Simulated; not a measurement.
Crystal: CrB2.

```
Cr B
1.0
     2.97000    0.00000    0.00000
    -1.48500    2.57210    0.00000
     0.00000    0.00000    3.07000
Cr B
1 2
Direct
  0.00000 0.00000 0.00000
  0.66667 0.33333 0.50000
  0.33333 0.66667 0.50000
```

Base run:

- Program: an electronic-structure code
- Functional: RPBE
- Potentials or basis: built-in PAW
- Cutoff: 420 eV (not typed: the program's choice for these potentials)
- k mesh: 10 × 10 × 9
- Occupations: fermi-dirac, width 0.05 eV
- Spin: collinear spin, ferromagnetic start
- Starting moments: [3.0, 0.0, 0.0] μB

Its results: band gap on the k mesh none (metal or under the smearing width); pressure 1.3 GPa; net moment 1.33 μB per cell; site moments Cr +1.27; B -0.02 μB.

Question: The run is repeated on the same cell with these changes: functional from RPBE to PBEsol. What comes out?

Answer: Band gap on the k mesh none (metal or under the smearing width); pressure -11.3 GPa; net moment 1.15 μB per cell; site moments Cr +1.08; B -0.01 μB.

PBEsol binds more tightly than RPBE, so the same cell stands under less pressure.

Caveats: a cell with one magnetic atom can't hold antiferromagnetic order, which such compounds often take; the PAW data sets come from PBE, with cores solved anew for the run's functional, which leaves a small shift of forces and pressure.

Wall time of the runs with 3 atoms in the input: RPBE band structure, 1.7 s; PBEsol band structure, 1.7 s. They ran on 2 threads of AMD EPYC 9R45 (Zen 5). The times give a sense of scale, and aren't a controlled comparison. The hosts were shared with other jobs. The program was a development build.
